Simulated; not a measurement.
## ScC under changes of volume

One of the cells (12.860 Å³/atom); the others are scaled copies at fixed shape and fractional positions:

```
Sc C
1.0
     0.00000    2.34287    2.34287
     2.34287    0.00000    2.34287
     2.34287    2.34287    0.00000
Sc C
1 1
Cartesian
  0.0000 0.0000 0.0000
  2.3429 2.3429 2.3429
```

The cell comes from a database or a generator and needn't be the stable form of this composition.

- Program: an electronic-structure code
- Functional: RPBE
- Potentials or basis: all-electron LAPW, scalar-relativistic
- Cutoff: 265 eV (chosen from the basis error)
- Basis error allowed: 0.001 eV/atom
- k mesh: 10 × 10 × 10
- Occupations: fermi-dirac, width 0.1 eV
- Spin: no spin polarisation

```csv
volume (Å³/atom),energy over the lowest point (meV/atom),pressure (GPa)
12.089,41.93,14.1
12.346,22.91,10.1
12.603,9.95,6.5
12.860,2.48,3.2
13.117,0.00,0.3
13.375,?,?
13.632,8.17,-4.8
```

Question: What does the run at 13.375 Å³/atom give?

Answer: Energy over the lowest point 2.04 meV/atom; pressure -2.4 GPa.

Worked out: A Birch-Murnaghan fit of order 3 (a polynomial in V^(-2/3)) to the other rows has its minimum at 13.13 Å³/atom with B0 = V·E''(V) = 143 GPa and B' = 4.0. It gives 2.04 meV/atom at 13.375 Å³/atom, against the run's 2.04, and -dE/dV = -2.6 GPa, against -2.4.

Energies are extrapolated to zero smearing.

The runs don't all hold the same shells in valence.

Run times: 7 timed runs behind this (RPBE single point; inputs of 2 atoms) took 2.8 to 3.1 s of wall time each (median 3 s), on one thread of AMD EPYC 9R14 (Zen 4). Launch command: `dft run input.yaml --threads 1 --pin off --max-ram 3072MiB --backend cpu --events-out ev --progress --plain --runs-dir out`. The hosts were shared with other jobs. The program was a development build.
